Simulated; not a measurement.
## KCrO2 (R-3m)

All numbers are calculated (PBEsol+U, U_eff = 2.0 eV (Dudarev form) on Cr d, fully localised double counting, collinear spin, scalar-relativistic, 420 eV, PAW set soft_2 (made for PBE), 7×7×7 mesh, Gaussian smearing of 0.05 eV) with a plane-wave PAW code.

```yaml
crystal:
  lattice:
    - [1.52212, 0.87880, 5.96407]
    - [-1.52212, -0.87880, 11.92814]
    - [0.00000, -3.51519, 11.92814]
  atoms:
    - { symbol: K, position: [0.00000, 0.00000, 0.00000] }
    - { symbol: Cr, position: [0.50000, 0.50000, 0.00000] }
    - { symbol: O, position: [0.22410, 0.22410, 0.00000] }
    - { symbol: O, position: [0.77590, 0.77590, 0.00000] }
    - { symbol: K, position: [0.00000, 0.00000, 0.50000] }
    - { symbol: Cr, position: [0.50000, 0.50000, 0.50000] }
    - { symbol: O, position: [0.22410, 0.22410, 0.50000] }
    - { symbol: O, position: [0.77590, 0.77590, 0.50000] }
```

The structure is that of a cell as deposited in COD, unrelaxed. The cell shown is twice the primitive one, so that more magnetic patterns fit.

Cell and atoms stay fixed. Atoms count from 1 in the text and from 0 in parts of the program's output.

Two runs on this cell converged from different starts. The ends of their outputs, energies left out (λ are the eigenvalues of a shell's occupation matrix):

Run A:

```
Magnetization: 3.0871 μB (36.5436 up, 33.4564 down)
Absolute magnetization: 3.6412 μB (∫|ρ↑−ρ↓|, with the PAW one-centre terms)
Per-site moments (μB) at R_I (Å): [(-0.00209, 1.08425), (1.31294, 0.83983), (-0.01348, 0.83983), (-0.01348, 0.83983), (-0.00209, 1.08425), (1.31294, 0.83983), (-0.01348, 0.83983), (-0.01348, 0.83983)]
--- Magnetisation constraints (ε_frz = 1.0e-4 eV) ---
  site  kind          target   achieved (μB)  |Δ|max (μB)  g (eV/μB)  λ_eff  esc  ok  flags
  cell  total_moment  +3.0000  +3.0871        8.71e-2      +0.00e0    0.000  0    —   released
Entropy (-TS):   -0.004628 eV (-0.579 meV/atom)
Fermi energy:    11.545296 eV
--- Forces (eV/Å), atoms counted from 1 ---
  atom   1  K      0.00000000     0.00000000     0.00000000
  atom   2  Cr     0.00000000     0.00000000     0.00000000
  atom   3  O     -0.03156535    -0.01822427    -0.59896887
  atom   4  O      0.03156535     0.01822427     0.59896887
  atom   5  K      0.00000000     0.00000000     0.00000000
  atom   6  Cr     0.00000000     0.00000000     0.00000000
  atom   7  O     -0.03156535    -0.01822427    -0.59896887
  atom   8  O      0.03156535     0.01822427     0.59896887
--- Stress (GPa, compression-positive) ---
       -3.543591       0.170762      -0.204928
        0.170762      -3.740770      -0.118315
       -0.204937      -0.118321      -7.178213
  P = ⅓ Tr σ = -4.8209 GPa (-48.209 kbar)
--- Löwdin populations: 8 sites ---
  site symbol       q [e]    m [muB]
     0      K      8.1634     0.0070
     1     Cr     12.8975     1.5375
     2      O      6.8599    -0.0090
     3      O      6.8599    -0.0090
     4      K      8.1634     0.0070
     5     Cr     12.8975     1.5375
     6      O      6.8599    -0.0090
     7      O      6.8599    -0.0090
--- Occupation matrices: 2 shells (run DFT+U table (all-electron-ortho-atomic); ε = 4.95e-3) ---
  Cr1 d_3D up     Tr n = 3.0083  λ = 0.317 0.321 0.410 0.980 0.981
  Cr1 d_3D dn     Tr n = 1.4925  λ = 0.104 0.105 0.258 0.259 0.767
  Cr5 d_3D up     Tr n = 3.0083  λ = 0.317 0.321 0.410 0.980 0.981
  Cr5 d_3D dn     Tr n = 1.4925  λ = 0.104 0.105 0.258 0.259 0.767
```

Run B:

```
Magnetization: 0.0000 μB (35.0000 up, 35.0000 down)
Absolute magnetization: 6.2545 μB (∫|ρ↑−ρ↓|, with the PAW one-centre terms)
Per-site moments (μB) at R_I (Å): [(-0.00188, 1.08425), (2.44452, 0.83983), (0.00415, 0.83983), (0.00415, 0.83983), (0.00188, 1.08425), (-2.44452, 0.83983), (-0.00415, 0.83983), (-0.00415, 0.83983)]
Fermi energy:    11.589678 eV
--- Forces (eV/Å), atoms counted from 1 ---
  atom   1  K      0.00000000     0.00000000     0.00000000
  atom   2  Cr     0.00000000     0.00000000     0.00000000
  atom   3  O      0.05128482     0.02960930    -0.12185270
  atom   4  O     -0.05128482    -0.02960930     0.12185270
  atom   5  K      0.00000000     0.00000000     0.00000000
  atom   6  Cr     0.00000000     0.00000000     0.00000000
  atom   7  O      0.05128482     0.02960930    -0.12185270
  atom   8  O     -0.05128482    -0.02960930     0.12185270
--- Stress (GPa, compression-positive) ---
       -1.316596      -0.570233       0.332186
       -0.570233      -0.658148       0.191788
        0.332180       0.191784      -3.173333
  P = ⅓ Tr σ = -1.7160 GPa (-17.160 kbar)
--- Löwdin populations: 8 sites ---
  site symbol       q [e]    m [muB]
     0      K      8.1688    -0.0043
     1     Cr     12.8085     2.8891
     2      O      6.8969     0.0022
     3      O      6.8969     0.0022
     4      K      8.1688     0.0043
     5     Cr     12.8085    -2.8891
     6      O      6.8969    -0.0022
     7      O      6.8969    -0.0022
--- Occupation matrices: 2 shells (run DFT+U table (all-electron-ortho-atomic); ε = 3.63e-4) ---
  Cr1 d_3D up     Tr n = 3.6398  λ = 0.332 0.350 0.985 0.986 0.987
  Cr1 d_3D dn     Tr n = 0.7635  λ = 0.090 0.092 0.095 0.239 0.247
  Cr5 d_3D up     Tr n = 0.7635  λ = 0.090 0.092 0.095 0.239 0.247
  Cr5 d_3D dn     Tr n = 3.6398  λ = 0.332 0.350 0.985 0.986 0.987
```

Which run lies higher in energy, by how much, and why?

Run A, by 290.6 meV/atom. Run A has no gap on the mesh (a metal); run B has 3 d electrons in filled orbitals, 3 of them unpaired, the high-spin filling, a gap of 2.51 eV. Run A kept 8 symmetry operations, run B 2. Flag on run A: possible saddle point. On Cr2, N↑ − N↓ is 1.52 in size in run A against 2.88 in run B: with fewer parallel spins, run A lacks part of the exchange energy behind Hund's first rule. They differ in magnetic order (signs of the magnetic ions' moments, up to an overall flip, +− in run B, ++ in run A) and in their orbitals (elements of the occupation matrices differ by up to 0.67). A third run (ferromagnetic start, free, symmetry kept, no search) has the order of run A and the orbitals of run B (matrices equal within 0.02); it lies 0.9 meV/atom higher than run B, and run A lies 289.7 meV/atom higher than it. So of the 290.6 meV/atom the spin state and orbitals give 289.7 and the order of the moments 0.9 (within the error): the difference is almost all the shell's spin state. With J = 0 the Hubbard energy is (U/2) Σ λ(1 − λ), a penalty on fractional natural occupations. The sums Σ λ(1 − λ) over the cell's shells are 2.22 for run B and 2.93 for run A, which at U/2 = 1.00 eV give 2.22 and 2.93 eV per cell. Of the difference of 2.32 eV per cell, the Hubbard term gives 0.71 eV and all other terms 1.62 eV. The other terms are taken on each state's own density, so they aren't the result of a run without U.

In the lower state the fixed cell carries a pressure of -1.7 GPa (the cell is larger than this level of theory would relax to) and forces up to 0.14 eV/Å; relaxing would change energies and could change the order of close states.

Run A started from: total moment held at first, then free, 3.00 μB per cell, moments Cr2 1.50; Cr6 1.50 μB. Run B started from: antiferromagnetic start, free, moments Cr2 3.00; Cr6 -3.00 μB, occupations held for 8 iterations. At this level the cell was started in 17 ways, of which 3 didn't converge. Run B holds the lowest state found for this cell, which doesn't make it the ground state. For metallic states the mesh is coarse, so energy differences carry some meV/atom. The value of U was drawn from a range and not derived for this compound; another value can change gaps, moments and the order of states. A gap on the mesh alone may shrink between mesh points.

Cost: 14 timed runs behind this (inputs of 8 atoms) took 14 s to 2.4 min of wall time each (median 48 s), on 4 threads of Intel Xeon Platinum 8259CL (Skylake/Cascade Lake). Launch command: `dft run input.yaml --threads 4 --pin off --max-ram 6144MiB --backend cpu --events-out ev --progress --plain --runs-dir out`. The hosts were shared, and the program was a development build.
